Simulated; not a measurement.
# Cu3Pd: what symmetry allows forces and stress to be

```yaml
crystal:
  lattice:
    - [3.49392, 0.00000, 0.00000]
    - [0.00000, 3.49392, 0.00000]
    - [0.00000, 0.00000, 3.78732]
  atoms:
    - { symbol: Cu, position: [0.00000, 0.50000, 0.51862] }
    - { symbol: Cu, position: [0.50000, 0.00000, 0.51862] }
    - { symbol: Cu, position: [0.50000, 0.50000, 0.95309] }
    - { symbol: Pd, position: [0.00000, 0.00000, 0.00967] }
```

Level of theory: DFT PBE, scalar-relativistic, plane waves, PAW.

Cutoff 420 eV; k points 12×12×12 on the computed 4-atom cell (Γ-centred); Gaussian smearing, width 0.10 eV; no spin polarisation.

This distorted cell has space group P4mm, with 8 operations.

**Question.** Without a calculation: in which directions can each atom feel a force?

**Answer.** A force must be left unchanged by every operation that keeps its atom in place, so it lies in the space that those operations leave fixed. Atoms that the group maps onto each other feel forces of one size.
| atom | site symmetry | operations at the site | equivalent to atom | allowed force (Cartesian) |
| --- | --- | --- | --- | --- |
| Cu1 | 2mm. | 4 | 1 | along (0.00, 0.00, 1.00) |
| Cu2 | 2mm. | 4 | 1 | along (0.00, 0.00, 1.00) |
| Cu3 | 4mm | 8 | 3 | along (0.00, 0.00, 1.00) |
| Pd4 | 4mm | 8 | 4 | along (0.00, 0.00, 1.00) |

That leaves 3 independent force components of 12, tied by 1 condition that the forces sum to zero, so 2 remain. A relaxation in this cell that keeps the symmetry moves the atoms in these directions alone.

**Question.** And the stress tensor?

**Answer.** It must be invariant under the point group, which leaves 2 independent components: yz, xz, xy vanish; xx = yy.

**Question.** Do the computed values obey this?

**Answer.** Yes. Forces (eV/Å):
```
Cu1  0.000  0.000 -1.127
Cu2  0.000  0.000 -1.127
Cu3  0.000  0.000  1.578
Pd4  0.000  0.000  0.676
```

Stress (GPa, compression positive, xx yy zz yz xz xy): 26.43 26.43 18.86 0.00 0.00 0.00. The program imposes the same operations on density, forces and stress, so this confirms the analysis and is no independent test of the calculation.

Timing: the PBE single point behind this (4 atoms in its input) took 42 s of wall time on one thread (processor not recorded). The program was a development build.
